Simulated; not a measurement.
Input and command of a calculation (plane waves; scalar-relativistic PAW potentials unless the input names others):

```yaml
crystal:
  lattice:
    - [-1.8262942443, 1.8262942443, 4.0238123572]
    - [1.8262942443, -1.8262942443, 4.0238123572]
    - [1.8262942443, 1.8262942443, -4.0238123572]
  atoms:
    - { symbol: Al, position: [0.5, 0.5, 0.0] }
    - { symbol: Al, position: [0.75, 0.25, 0.5] }
    - { symbol: Al, position: [0.25, 0.75, 0.5] }
    - { symbol: V, position: [0.0, 0.0, 0.0] }
basis:
  ecutwfc: 420
kpoints:
  mp_grid: { grid: [16, 16, 16] }
hamiltonian:
  xc: pbe
scf:
  occupations: { method: gaussian, width: 0.1 }
  max_iter: 100
output:
  forces: true
  eigenvalues: true
  stress: true
accuracy: 2.5
```

```bash
dft run input.yaml --threads 1 --pin off --max-ram 2560MiB --backend cpu --events-out ev --progress --plain --runs-dir out
```

**Question.** What will the program do with this input?

**Answer.** The program refuses it, because of a value of the wrong type (accuracy: not typed → 2.5). Without that key it is accepted.

Abridged log:
```
Error: YAML parse error: error: line 24 column 1: unknown variant `2.5`, expected one of low, medium, high
  --> <input>:24:1
   |
22 |   eigenvalues: true
23 |   stress: true
24 | accuracy: 2.5
   | ^ unknown variant `2.5`, expected one of low, medium, high
```